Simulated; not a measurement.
Starting structure of a cell relaxation (symmetry kept):

```yaml
crystal:
  lattice:
    - [0.00000, 3.18200, 3.18200]
    - [3.18200, 0.00000, 3.18200]
    - [3.18200, 3.18200, 0.00000]
  atoms:
    - { symbol: In, position: [0.25000, 0.25000, 0.25000] }
    - { symbol: In, position: [0.75000, 0.75000, 0.75000] }
    - { symbol: Pt, position: [0.00000, 0.00000, 0.00000] }
```

Method: DFT r2SCAN, scalar-relativistic, plane waves, PAW.

Plane waves to 500 eV, a k mesh through Γ of 12×12×12 on the computed 3-atom cell and Gaussian smearing (0.10 eV); no spin polarisation.

Q: What does it relax to?

A: The volume increases by 0.41 Å³/atom to 21.89 Å³/atom, and the energy falls by 2.7 meV/atom. Final structure:
```
CELL_PARAMETERS angstrom
0.00000 3.20216 3.20216
3.20216 0.00000 3.20216
3.20216 3.20216 0.00000
ATOMIC_POSITIONS crystal
In 0.25000 0.25000 0.25000
In 0.75000 0.75000 0.75000
Pt 0.00000 0.00000 0.00000
```

Course of the relaxation (steps run on the plane waves of an earlier cell, and the basis is chosen afresh near the end, so energy and pressure can step there; trial steps that raised the energy were taken back; energies are free energies):

```json
{"step": "1", "E − E_final (meV/atom)": "2.7", "P (GPa)": "2.14", "V (Å³/atom)": "21.48"}
{"step": "2", "E − E_final (meV/atom)": "6.8", "P (GPa)": "-3.03", "V (Å³/atom)": "22.56"}
{"step": "3", "E − E_final (meV/atom)": "0.1", "P (GPa)": "-0.13", "V (Å³/atom)": "21.92"}
{"step": "4", "E − E_final (meV/atom)": "0.1", "P (GPa)": "0.00", "V (Å³/atom)": "21.89"}
{"step": "5", "E − E_final (meV/atom)": "0.0", "P (GPa)": "0.00", "V (Å³/atom)": "21.89"}
```

Spin–orbit coupling is left out, which can shift energies with elements as heavy as these.

A run of the r2SCAN cell relaxation behind this (3 atoms in its input) took 90 s on one thread of Arm Neoverse V1. The command was `dft run input.yaml --threads 1 --pin off --max-ram 2560MiB --backend cpu --events-out ev --progress --plain --runs-dir out`. The host was shared with other jobs. The program was a development build.
